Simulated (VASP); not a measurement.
A run of VASP 6.6.1 is set up as follows.

File INCAR:

```
PREC = Accurate
ENCUT = 520
EDIFF = 1E-7
ISMEAR = 0
SIGMA = 0.02
LREAL = False
LASPH = True
NELM = 100
ALGO = Fast
ISIF = 2
LWAVE = False
LCHARG = False
GGA = PE
IVDW = 12
NBANDS = 29
```

The input KPOINTS:

```
regular mesh
0
Gamma
  4 8 4
```

File POSCAR:

```
HfTeSe4
1.0
    6.0071363601      0.0000000000     -0.0206455754
    0.0000000000      3.8206530899      0.0000000000
   -0.0613757187      0.0000000000      6.7699294939
Hf Te Se
1 1 4
Direct
    0.0000000000      0.5000000000      0.5000000000
    0.0000000000      0.0000000000      0.0000000000
    0.7392374139      0.0000000000      0.6561205941
    0.2672089144      0.5000000000      0.8195462354
    0.7327910856      0.5000000000      0.1804537646
    0.2607625861      0.0000000000      0.3438794059
```

Potentials or basis: VASP PAW PBE potentials, release 64 (Hf_pv, Te, Se).

Run with:

```sh
$ cat potpaw_PBE.64/Hf_pv/POTCAR potpaw_PBE.64/Te/POTCAR potpaw_PBE.64/Se/POTCAR > POTCAR
$ mpirun -np 1 vasp_std > vasp.out
```

Question: Estimate the pressure.

Answer: -0.2 GPa.

Question: Estimate the dispersion energy per atom.

Answer: -0.380 eV.

Question: Predict the largest force.

Answer: 0.037 eV/Å.

Forces in eV/Å, atoms in the order of the input:
```
Hf   0.000  0.000  0.000
Te   0.000  0.000  0.000
Se   0.030  0.000 -0.021
Se  -0.010  0.000 -0.022
Se   0.010  0.000  0.022
Se  -0.030  0.000  0.021
```

The PBE+D3(BJ) single point behind this (6 atoms in its input) needed 4.3 min of wall time on one MPI rank of Intel Xeon Platinum 8259CL (Skylake/Cascade Lake). The host was shared, so the time is rough.
